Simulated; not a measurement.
CsGeI3 (R3m) from a database structure, relaxed with r2SCAN in a plane-wave code. It is trigonal, R3m (No. 160); conventional cell a = 8.458 Å, c = 10.967 Å, 45.30 Å³ an atom. Around Cs lie 12 I at 4.23–4.45 Å; around Ge lie 6 I at 2.74–3.40 Å; around I lie 2 Ge at 2.74–3.40 Å and 4 Cs at 4.23–4.45 Å.

The axes x, y and z are those of this cell:
```
Cs Ge I
1.0
     4.39613   -4.22910    0.00011
     4.39613    4.22910    0.00011
    -0.32773    0.00000    6.09137
Cs Ge I
1 1 3
Direct
  0.90650 0.90650 0.59590
  0.37096 0.37096 0.13145
  0.41226 0.41226 0.58040
  0.92200 0.41228 0.09012
  0.41228 0.92200 0.09012
```

Unstrained: The PBE gap is direct at T: 1.081 eV. With r2SCAN the gap is 1.247 eV and direct, at T. The HSE06 gap is direct at T: 1.644 eV. Meshes: PBE 4×4×4, r2SCAN 4×4×4, HSE06 2×2×2. Strains are changes of length per length. After each strain the atoms were relaxed again with r2SCAN within the symmetry that the strain leaves, so tilts or polar shifts that break it weren't tested; points keep the names that they have in the unstrained zone. Spin-unpolarised throughout; all numbers are computed.

Problem. Apply epitaxial +2.74 % in the xy plane, free normal strain -1.09 %. How far does the gap move, against the unstrained cell?

Solution. PBE: the gap goes from 1.081 to 1.246 eV (+0.165 eV). r2SCAN: the gap goes from 1.247 to 1.430 eV (+0.183 eV). HSE06: the gap goes from 1.644 to 1.830 eV (+0.186 eV). The r2SCAN energy rises by 4.5 meV an atom.

Problem. Apply biaxial +0.72 % in x and y, z held. How far does the gap move, against the unstrained cell?

Solution. PBE: the gap goes from 1.081 to 1.130 eV (+0.049 eV). r2SCAN: the gap goes from 1.247 to 1.306 eV (+0.059 eV). HSE06: the gap goes from 1.644 to 1.704 eV (+0.060 eV). The r2SCAN energy rises by 0.4 meV an atom.

Problem. Estimate what uniaxial +4.22 % along x, other directions held does to the gap.

Solution. PBE: the gap goes from 1.081 to 1.277 eV (+0.196 eV). r2SCAN: the gap goes from 1.247 to 1.462 eV (+0.215 eV). HSE06: the gap goes from 1.644 to 1.858 eV (+0.214 eV). The r2SCAN energy rises by 3.3 meV an atom.

Spin-orbit coupling is left out, which matters wherever the heavy atoms make up the band edges.

The meshes of the hybrids are coarse, so their gaps aren't converged to the digits shown.

Wall-clock times with 5 atoms in the input: PBE single point (4 runs), 7.7 to 9 s each; r2SCAN single point (4 runs), 16 to 17 s each; HSE06 single point (4 runs), 94 to 96 s each. They ran on 4 threads of Arm Neoverse V1. Launch command: `dft run input.yaml --threads 4 --pin off --max-ram 4608MiB --backend cpu --events-out ev --progress --plain --runs-dir out`. This isn't a like-for-like benchmark. The hosts were shared with other jobs. The program was a development build.
